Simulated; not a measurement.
A run of the program is set up as follows.

The input input.yaml:

```yaml
crystal:
  lattice:
    - [0.0, 2.179, 2.179]
    - [2.179, 0.0, 2.179]
    - [2.179, 2.179, 0.0]
  atoms:
    - { symbol: Si, position: [0.0, 0.0, 0.0] }
    - { symbol: C, position: [0.75, 0.75, 0.75] }
hamiltonian:
  xc: pbe
  pseudopotentials: { kind: paw }
kpoints:
  mp_grid: { grid: [10, 10, 10] }
scf:
  occupations: { method: fixed }
output:
  eigenvalues: true
dielectric:
  method: response
```

Potentials or basis: built-in PAW.

Run with:

```sh
$ dft run input.yaml --threads 2 --pin off --max-ram 5120MiB --backend cpu --events-out ev --progress --plain --runs-dir out
```

Estimate the electronic dielectric tensor (diagonal).

6.96.

What does it give for the Born charges (mean of the diagonal)?

Si +2.71; C -2.71 e.

Predict the band gap on the k mesh.

1.36 eV, indirect (least direct gap 4.55 eV).

Born effective charge tensors (e):
atom 1, Si
```
2.71 0.00 0.00
0.00 2.71 0.00
0.00 0.00 2.71
```
atom 2, C
```
-2.71  0.00  0.00
 0.00 -2.71  0.00
 0.00  0.00 -2.71
```

**Experimental background.**

From “Insight into the structural, elastic and electronic properties of a new orthorhombic 6O-SiC polytype”, 2020, pmc:7200658, for a bulk crystal of SiC: band gap 2.4 eV (indirect).

From “Infrared properties of SiC particles”, 1999, arxiv:astro-ph/9903031, for a bulk crystal of SiC: high-frequency dielectric constant 6.49.

Against the measured gap of SiC, 2.4 eV (indirect; quoted in “Insight into the structural, elastic and electronic properties of a new orthorhombic 6O-SiC polytype”, 2020, pmc:7200658), the calculated 1.36 eV is off by -1.04 eV. The value is that of PBE on a finite k mesh, which can miss the band edges, without temperature or zero-point motion. Semilocal functionals fall short of measured gaps as a rule. A measured high-frequency dielectric constant of SiC is 6.49 (quoted in “Infrared properties of SiC particles”, 1999, arxiv:astro-ph/9903031); the calculated 6.96 misses it by +7.3 %.

Cost: the run behind this (2 atoms in its input) needed 8.7 s of wall time on 2 threads of AMD EPYC 7B13 (Zen 3), with a peak memory of 0.48 GiB. The host was shared, so the time is rough. The program was a development build.
